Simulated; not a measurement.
# KCl at fixed geometry

The system is KCl, a crystal from a database, its volume scaled a little. Wanted, at the geometry given: whether it is a metal or has a gap, how the charge is shared and how far the cell is from equilibrium.

The COD entry's cell or inner coordinates are ideal or old and differ from later refinements, so a difference from it is no clean test against experiment.

Computed, not measured: unnamed code, DFT, r2SCAN, no spin polarisation, plane waves, PAW.

**The experiment to reproduce.**

A printed reference work, monograph reports, for a bulk crystal of KCl: band gap 8.68 eV.

The results are compared with them further down.

**1. The cell**

Symmetry: Fm-3m, No. 225, cubic system. The conventional cell has a = 6.216 Å, b = 6.216 Å, c = 6.216 Å, α = 90.00°, β = 90.00°, γ = 90.00°. Around K (site symmetry m-3m) lie 6 Cl at 3.11 Å. Cl (site symmetry m-3m) has 6 K at 3.11 Å as nearest neighbours.

Its coordinates follow in the input file.

The run starts from a saved solution of this cell (checkpoint.read), perhaps found on another mesh.

**2. The run**

input.yaml reads:

```yaml
crystal:
  lattice:
    - [0.0, 3.10787598, 3.10787598]
    - [3.10787598, 0.0, 3.10787598]
    - [3.10787598, 3.10787598, 0.0]
  atoms:
    - { symbol: K, position: [0.0, 0.0, 0.0] }
    - { symbol: Cl, position: [0.5, 0.5, 0.5] }
  symmetry: { tolerance: 0.0003 }
kpoints:
  mp_grid: { grid: [7, 7, 7], shift: [0, 0, 0] }
  band_path:
    path:
      - [0.375, 0.375, 0.75]
      - [0.0, 0.0, 0.0]
      - [0.5, 0.5, 0.5]
      - [0.5, 0.25, 0.75]
      - [0.5, 0.0, 0.5]
    npoints: 13
magnetization:
  spin_polarized: false
scf:
  occupations: { method: cold, width: 0.2224 }
  lower_state_search: "off"
  max_iter: 200
hamiltonian:
  pseudopotentials: { kind: paw }
  xc: r2scan
basis:
  ecutwfc: 500
  fft_grid_basis: typed
output:
  forces: true
  stress: true
  eigenvalues: true
  bader: true
  populations: true
  elf: true
  write_potential: true
  volumetric_format: npy
  dos:
    e_range: [-12, 8]
    de: 0.05
    projected: { site_lists: { Cl: [Cl], K: [K] } }
checkpoint:
  read: saved_state
```

Log:

```text
Warning: RAYON_NUM_THREADS=1 ignored (pool sized by the plan → 1); use --threads N
Engine: dft, x86_64-unknown-linux-gnu
Pseudopotentials: kind: paw
Pseudopotential: K, paw, valence charge 9, recommended cutoff 500 eV (meta_gga), K.paw
Pseudopotential: Cl, paw, valence charge 7, recommended cutoff 500 eV (meta_gga), Cl.paw
Functional definition: r2SCAN
  parameter k0 = 0.174
  parameter k1 = 0.065
  parameter a1 = 4.9479
  exchange = r2scan_x(k0 = k0, k1 = k1, a1 = a1)
  correlation = r2scan_c
Crystal: 2 atoms, lattice volume = 60.037 Å³
Basis set: ecut = 500 eV, 1471 PW (Γ), exchange–correlation on 144×144×144 points (64 copies of the dense FFT grid, shifted against one another)
Bands: 12, of which v1, the nominal top of the filled ones, is band 8 counted from 1 (7 counted from 0)
Symmetry: 48 space group operations
Space group: Fm-3m (ITA 225), of the structure as read, at distance tolerance 1.2e-3 Å
k-points: 20 of 343
Non-local potential: K, projectors of the file, l = 0: 3, l = 1: 2, l = 2: 2
Non-local potential: Cl, projectors of the file, l = 0: 2, l = 1: 2, l = 2: 2
PAW form: soft (Blöchl's): semilocal exchange-correlation on the pseudo side does not see the compensation charge
PAW frozen core: K, regenerated for the run's functional (the file was generated under x = pbe(κ = 0.804, μ = 0.2195149727645171), c = pbe(β = 0.06672455060314922))
PAW frozen core: Cl, regenerated for the run's functional (the file was generated under x = pbe(κ = 0.804, μ = 0.2195149727645171), c = pbe(β = 0.06672455060314922))
PAW one-centre angular grid: K, 302 points (default); XC on 160 Gauss nodes
PAW one-centre angular grid: Cl, 302 points (default); XC on 160 Gauss nodes
Initial density: read from a saved state, or passed on in memory by an earlier SCF of this step, an earlier step, the calling program or the single point that the run made first
Initial wavefunctions: pseudopotential atomic-orbital guess
Functional: x = r2scan, c = r2scan; τ floored in thin density (d = 2e-4 eV/Å³)
iter 1 solved again at ethr=1.24e-6 eV; its pass at ethr=3.10e-3 eV (dr2=1.98e-4 eV) is discarded
SCF iter   1: F=—  HF=-2630.467173 eV  |F-HF|=—  |Δ(HF+E_count)|=         —  Δρ=4.97e-4  dr2=2.66e-5  dr2_τ=7.16e-5  ethr=1.24e-6  ⟨swp⟩=3.0  Hψ=2104  notcnv=0
preconditioner: auto → none  [insulator: Δε(μ)=5.962 eV  Ē_g=16.238 eV  σ=0.222 eV  W_gap=1.00  n_scr=14 (ndim 8)  ℏωp=17.9 eV  f_vac=0.086  D(μ)=0.00/eV (n_scr^D=0)  ε∞_Penn≈2.2]
SCF iter   2: F=—  HF=-2630.467816 eV  |F-HF|=—  |Δ(HF+E_count)|=   6.43e-4  S|Δr|=    0.00e0  Δρ=2.54e-4  dr2=4.66e-6  dr2_τ=1.15e-5  ethr=1.66e-7  ⟨swp⟩=2.0  Hψ=400  notcnv=0
SCF iter   3: F=—  HF=-2630.467800 eV  |F-HF|=—  |Δ(HF+E_count)|=   1.56e-5  S|Δr|=    0.00e0  Δρ=1.21e-4  dr2=8.20e-7  dr2_τ=2.64e-6  ethr=2.91e-8  ⟨swp⟩=2.0  Hψ=399  notcnv=0
SCF iter   4: F=-2630.467802 eV  HF=-2630.467802 eV  |F-HF|=1.23e-9  |Δ(HF+E_count)|=   1.68e-6  S|Δr|=    0.00e0  Δρ=8.29e-6  dr2=3.73e-8  dr2_τ=7.87e-9  ethr=6.25e-10  ⟨swp⟩=6.9  Hψ=1733  notcnv=0
SCF 1 converged in 4 iterations: F = -2630.467802 eV  dr2 = 3.73e-8
NSCF: frozen V_eff on 53 k-points
SCF converged after 4 iterations
Stability not checked: this state was not tested for a lower state beside it, because cold or Methfessel-Paxton smearing, or corrected tetrahedra, fill the levels in a way that the test cannot read (fill_not_monotonic; see scf.lower_state_search)
Free energy (F): -2630.467802 eV
Harris-Foulkes:  -2630.467802 eV  (|F-HF|=1.23e-9)
Internal energy: -2630.467802 eV  (E = F + TS)
E sigma→0 (E₀):  -2630.467802 eV
Fermi energy:    3.827959 eV
Step filling:    the computed levels leave a gap of 5.9604 eV = 26.8 smearing widths at the electron count; against every level under it full and every level over it empty, smearing changes F+E_penalty+E_count by -1.79e-82 meV and its σ→0 estimate by -4.40e-79 meV
--- Per-component energies (eV) ---
  E_band       = -138.254415
  E_kinetic    = 416.153518
  E_local      = -817.687559  (includes V_loc(G=0)·N_el)
  E_nonlocal   = 40.847979
  E_hartree    = 273.536181
  E_xc         = -239.069832
  E_vxc        = -322.499683  (∫ρ·V_xc dr)
  E_paw        = -1454.475818  (= ΣΔE_a)
  E_vpaw       = -20.521389  (= ΣTr[D̂ρ^β])
  E_aug_tail   = 0.000037  (compensation charges beyond the density's cutoff)
  E_vtau       = 18.379594  (kinetic-family band-sum trace: ∫τ·v_τ [+ j·A + Jᵃ·Aᵃ] dr)
  E_ewald      = -849.439716
  E_core_change = -0.332592  (= ΣΔE_core)
  E_smearing   = 0.000000  (= −TS)
  E_closure    = 0.000000  (closes the sum)
  Σ components = -2630.467802   (vs F -2630.467802, Δ=0.00e0)
--- Forces (eV/Å), atoms counted from 1 ---
  atom   1  K     -0.00000000     0.00000000    -0.00000000
  atom   2  Cl     0.00000000    -0.00000000    -0.00000000
  max |Σ_I F_I| component: 6.08e-30 eV/Å
--- Stress (GPa, compression-positive) ---
        0.778204       0.000000       0.000000
        0.000000       0.778204      -0.000000
        0.000000      -0.000000       0.778204
  P = ⅓ Tr σ = 0.7782 GPa (7.782 kbar)
--- Band table (eV; the first three rows and the last of 20) ---
  k-point 0: bands = ["-27.4196", "-12.0201", "-10.1116", "-10.1116", "-10.1116", "0.6863", "0.6863", "0.6863", "6.6467", "9.7122", "9.7122", "9.7122"]
  k-point 1: bands = ["-27.4172", "-12.0556", "-10.1133", "-10.1133", "-10.0641", "0.4358", "0.6157", "0.6157", "7.1430", "9.5394", "9.9860", "9.9860"]
  k-point 2: bands = ["-27.4118", "-12.1298", "-10.1171", "-10.1171", "-9.9619", "-0.0474", "0.4640", "0.4640", "8.1912", "9.5130", "10.7532", "10.7532"]
  k-point 19: bands = ["-27.4033", "-12.0173", "-10.2326", "-10.1914", "-10.0244", "0.0726", "0.1557", "0.2995", "8.9856", "9.7473", "11.2596", "11.6224"]
--- Löwdin populations: 2 sites ---
  site symbol       q [e]
     0      K      8.2281
     1     Cl      7.7188
  spilling = 0.003316 (of n_electrons = 16.000000)
--- Bader charges: 2 sites ---
  site symbol  charge [e]  shift [e]
     0      K      0.8489     0.0000
     1     Cl     -0.8489     0.0000
  estimated error of the sums over rays = 9.7e-5 e
```

It took 10 s on 1 thread of an x86-64 CPU, shared host; peak memory 0.55 GiB.

**3. Forces and stress**

All forces vanish by the symmetry of the sites.

Principal stresses (compression positive): 0.78, 0.78, 0.78 GPa; their mean, the pressure, is 0.78 GPa.

**4. Bands along the path**

Levels near the valence-band top on the path at the path's corners (eV):

```
point  band 6  band 7  band 8  band 9  band 10  band 11
    K   -0.59   -0.58   -0.31    7.81     9.79    10.39
    Γ    0.00    0.00    0.00    5.96     9.03     9.03
    L   -1.11   -0.35   -0.35    8.22     9.39    11.42
    W   -0.52   -0.50   -0.50    8.63     8.63    10.50
    X   -0.69   -0.23   -0.23    6.99     9.37    10.92
```

The same bands between the corners:

```
distance (1/Å)  band 8  band 9
          0.00   -0.31    7.81
          0.16   -0.35    8.41
          0.33   -0.34    8.48
          0.49   -0.24    7.90
          0.66   -0.13    7.13
          0.82   -0.05    6.44
          0.99    0.00    6.02
          1.14    0.00    6.00
          1.27   -0.05    6.29
          1.41   -0.12    6.80
          1.54   -0.20    7.39
          1.68   -0.28    7.87
          1.81   -0.33    8.14
          1.95   -0.35    8.22
          2.06   -0.35    8.26
          2.17   -0.35    8.35
          2.28   -0.35    8.45
          2.39   -0.37    8.54
          2.50   -0.41    8.60
          2.61   -0.47    8.63
          2.70   -0.47    8.41
          2.78   -0.41    8.01
          2.86   -0.36    7.66
          2.93   -0.31    7.38
          3.01   -0.27    7.16
          3.09   -0.24    7.03
          3.17   -0.23    6.99
```

**5. Total and projected density of states**

States per cell by energy window, from dos.tsv and pdos.tsv (tetrahedra; eV from the Fermi level):

```
from    to  total  Cl p   K s
-4.5  -4.0   0.31  0.28  0.03
-4.0  -3.5   2.42  2.28  0.10
-3.5  -3.0   3.27  3.22  0.00
-3.0  -2.5   0.00  0.00  0.00
-2.5  -2.0   0.00  0.00  0.00
-2.0  -1.5   0.00  0.00  0.00
-1.5  -1.0   0.00  0.00  0.00
-1.0  -0.5   0.00  0.00  0.00
-0.5   0.0   0.00  0.00  0.00
 0.0   0.5   0.00  0.00  0.00
 0.5   1.0   0.00  0.00  0.00
 1.0   1.5   0.00  0.00  0.00
 1.5   2.0   0.00  0.00  0.00
 2.0   2.5   0.00  0.00  0.00
 2.5   3.0   0.00  0.00  0.00
 3.0   3.5   0.04  0.00  0.03
 3.5   4.0   0.09  0.00  0.07
```

**6. How the electrons are shared**

By element, from the tables in the log (a charge is positive for electrons lost): Löwdin charges also hold the electrons that the projection spills.

```
element  atoms  Bader charge (e)  Bader volume (Å³)  Löwdin charge (e)
      K      1             +0.85               21.1              +0.77
     Cl      1             -0.85               38.9              -0.72
```

**7. Fields in real space**

Maps in the plane spanned by b and c at height 0.000 along a (axes of the input's cell), one cell: b runs left to right (13 points from zero), c bottom to top (13 points), 60° apart. Inside the augmentation spheres the fields are the smooth ones.

Valence density. Ten steps from '0' (0.02 e/Å³) to '9' (4.03 e/Å³), finer at the low end (step k begins (100^(k/10) - 1)/99 of the way up):
```
9996200000269
8986310000136
5665210000012
1232100000000
0011000000000
0000000000000
0000000000000
0000000000110
1000000001232
5210000012566
8631000013689
9962000002699
9985100001589
```

ELF. Ten even steps from '0' (0.01) to '9' (0.88):
```
8899300000399
9999400000049
8998300010003
1343100022000
0000000012100
0000000000000
0000000000000
0001210000000
1000220001343
8300010003899
9940000004999
8993000003998
5898100001898
```

Atoms within 0.2 Å of the plane, in fractions of b and c: K at (0.00, 0.00).

At the density minimum on some short contacts:

```
contact  length (Å)  minimum at (fraction)  density (e/Å³)   ELF
 K1–Cl2       3.108                   0.47           0.088  0.04
```

**8. Outcome**

| quantity | value |
| --- | --- |
| largest force | 0.000 eV/Å |
| pressure | 0.8 GPa |
| formation energy (elements from separate runs) | -2.24 eV/atom |
| gap (mesh and path) | 5.96 eV, direct |
| Bader charges | K +0.85, Cl -0.85 e |

What this shows: The levels show a gap of 5.96 eV, direct at the points sampled. Gaps from semilocal functionals tend to lie below the measured ones. At 0.8 GPa the cell is compressed and would expand. At the density minimum between K and Cl (3.11 Å) the ELF is 0.04 and the density 0.09 e/Å³, a closed-shell (ionic or weak) contact. Against the elements' reference phases (K bcc, Cl2 molecule; separate runs with the same functional) the formation energy is -2.24 eV per atom, a bound cell by that test.

Against the measured gap of KCl, 8.68 eV (a printed reference work, monograph), the calculated 5.96 eV is off by -31.3 %. The calculation is for zero temperature, without spin-orbit coupling, at a pressure of 0.8 GPa, and reads a Kohn-Sham gap on the points sampled.
